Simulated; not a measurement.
**In5AgSe8: properties at the relaxed cell**

The task here is to estimate one member of a computed series from the others.

Computed with an electronic-structure code (DFT PBE, scalar-relativistic, plane waves, PAW, unless a step's input says otherwise).

**The starting structure**

Symmetry: P-42m, No. 111, tetragonal system. Conventional cell: a = 5.902 Å, b = 5.902 Å, c = 12.092 Å, α = 90.00°, β = 90.00°, γ = 90.00°. In (site symmetry 2) has 4 Se at 2.60 to 2.70 Å as nearest neighbours. In (site symmetry -42m) has 4 Se at 2.65 Å as nearest neighbours. Ag (site symmetry -42m) has 4 Se at 2.68 Å as nearest neighbours. Se (site symmetry m) has 3 In at 2.65 to 2.70 Å as nearest neighbours. Se (site symmetry m) has 2 In at 2.60 Å and 1 Ag at 2.68 Å as nearest neighbours.

Coordinates:

```cif
data_structure
_symmetry_space_group_name_H-M 'P-42m'
_symmetry_Int_Tables_number 111
_cell_length_a 5.9024
_cell_length_b 5.9024
_cell_length_c 12.0918
_cell_angle_alpha 90.000
_cell_angle_beta 90.000
_cell_angle_gamma 90.000
_cell_volume 421.26
loop_
_atom_site_label
_atom_site_type_symbol
_atom_site_symmetry_multiplicity
_atom_site_Wyckoff_symbol
_atom_site_fract_x
_atom_site_fract_y
_atom_site_fract_z
_atom_site_occupancy
In1 In 4 m 0.00000 0.50000 0.25295 1
In2 In 1 d 0.50000 0.50000 0.00000 1
Ag1 Ag 1 c 0.00000 0.00000 0.50000 1
Se1 Se 4 n 0.22770 0.22770 0.11221 1
Se2 Se 4 n 0.72997 0.72997 0.61989 1
```

It is the result of an earlier relaxation at this level (volume 30.09 Å³/atom; gap on the mesh: 0.25 eV).

The first run:

input.yaml reads:

```yaml
crystal:
  lattice:
    - [5.9023897153, 0.0, 0.0]
    - [0.0, 5.9023897153, 0.0]
    - [0.0, 0.0, 12.0918382656]
  atoms:
    - { symbol: In, position: [0.0, 0.5, 0.2529515094] }
    - { symbol: In, position: [0.5, 0.0, 0.7470484906] }
    - { symbol: In, position: [0.0, 0.5, 0.7470484906] }
    - { symbol: In, position: [0.5, 0.0, 0.2529515094] }
    - { symbol: In, position: [0.5, 0.5, 0.0] }
    - { symbol: Ag, position: [0.0, 0.0, 0.5] }
    - { symbol: Se, position: [0.2277031892, 0.2277031892, 0.1122091858] }
    - { symbol: Se, position: [0.2277031892, 0.7722968108, 0.8877908142] }
    - { symbol: Se, position: [0.7722968108, 0.7722968108, 0.1122091858] }
    - { symbol: Se, position: [0.7722968108, 0.2277031892, 0.8877908142] }
    - { symbol: Se, position: [0.7299744213, 0.7299744213, 0.6198859586] }
    - { symbol: Se, position: [0.7299744213, 0.2700255787, 0.3801140414] }
    - { symbol: Se, position: [0.2700255787, 0.2700255787, 0.6198859586] }
    - { symbol: Se, position: [0.2700255787, 0.7299744213, 0.3801140414] }
basis:
  ecutwfc: 420
kpoints:
  mp_grid: { grid: [6, 6, 4] }
hamiltonian:
  xc: pbesol
scf:
  occupations: { method: gaussian, width: 0.01 }
output:
  forces: true
  stress: true
  eigenvalues: true
relax:
  adjacent_minimum: "off"
  f_tol: 0.005
  max_steps: 50
  cell: { stress_tol: 0.05 }
```

On the command line:

```console
> dft run input.yaml --threads 8 --pin off --max-ram 22528MiB --backend cpu --events-out ev --progress --plain --runs-dir out
```

Steps of the session up to this table: The cell under PBEsol; The cell under PBE+D3(BJ); Relaxing with LDA; The cell under r2SCAN.

One table of the session follows, with a row left open; its other results are not shown here.

It belongs to the step «One structure, several functionals». 

| functional | a (Å) | b (Å) | c (Å) | volume (Å³/atom) | gap on the mesh (eV) |
| --- | --- | --- | --- | --- | --- |
| PBE | 5.902 | 5.902 | 12.092 | 30.09 | 0.25 |
| PBEsol | 5.775 | 5.775 | 11.677 | 27.82 | 0.22 |
| PBE+D3(BJ) | ? | ? | ? | ? | ? |
| LDA | 5.704 | 5.704 | 11.475 | 26.66 | 0.18 |
| r2SCAN | 5.839 | 5.839 | 11.957 | 29.12 | 0.66 |

**Question.** Estimate the row for PBE+D3(BJ).

The run gave: a (Å): 5.799; b (Å): 5.799; c (Å): 11.681; volume (Å³/atom): 28.06; gap on the mesh (eV): 0.27. In the column «a (Å)» it lies between PBEsol (5.775) and r2SCAN (5.839).

Wall time of the runs with 14 atoms in the input, where recorded: PBE cell relaxation, 53 s; LDA cell relaxation, 70 s; PBEsol cell relaxation, 80 s; PBE+D3(BJ) cell relaxation, 85 s; r2SCAN cell relaxation, 2.1 min. They ran on 8 threads of Intel Xeon Platinum 8581C (Emerald Rapids). Each time covers all that its run computed. The hosts were shared, so the times are rough. The program was a development build.
